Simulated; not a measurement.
The cell is the one relaxed in the Materials Project (mp-2001), not relaxed further here; entries there can be hypothetical.

A run on LaTl3: DFT, PBE, all-electron LAPW, scalar-relativistic. The input:

```yaml
crystal:
  lattice:
    - [4.86194488, 0.0, 0.0]
    - [0.0, 4.86194488, 0.0]
    - [0.0, 0.0, 4.86194488]
  atoms:
    - { symbol: La, position: [0.0, 0.0, 0.0] }
    - { symbol: Tl, position: [0.0, 0.5, 0.5] }
    - { symbol: Tl, position: [0.5, 0.5, 0.0] }
    - { symbol: Tl, position: [0.5, 0.0, 0.5] }
kpoints:
  mp_grid: { grid: [8, 8, 8] }
scf:
  occupations: { method: fermi_dirac, width: 0.03 }
hamiltonian:
  xc: pbe
  pseudopotentials:
    kind: all_electron
    lapw: { basis_error: 0.001, muffin_tin_radii: { Tl: 1.925, La: 1.925 } }
output:
  forces: true
  stress: true
  eigenvalues: true
```

Question: Did this run give a result to trust?

Answer: No. The program refused the input. The typed spheres overlap: twice 1.925 Å exceeds the shortest distance, 3.438 Å; smaller radii, or none typed, cure it. It says:
```
Error: `kind: all_electron` solves this crystal on LAPW (the input types lapw, or this build lists no dataset of some species for it), and no LAPW basis is found for it: the given muffin-tin radii of La and Tl, or the smallest supported ones, add up to 3.850 Å, and 3.438 Å are free between these atoms; give smaller radii, or leave one out; where each species has a listed dataset, leave lapw and dirac_shells out and run without spin–orbit coupling, or set another kind (and leave the keys of all_electron out)
```
 The same cell converged in the base run, which differs by not having this change: all sphere radii typed as 1.925 A.
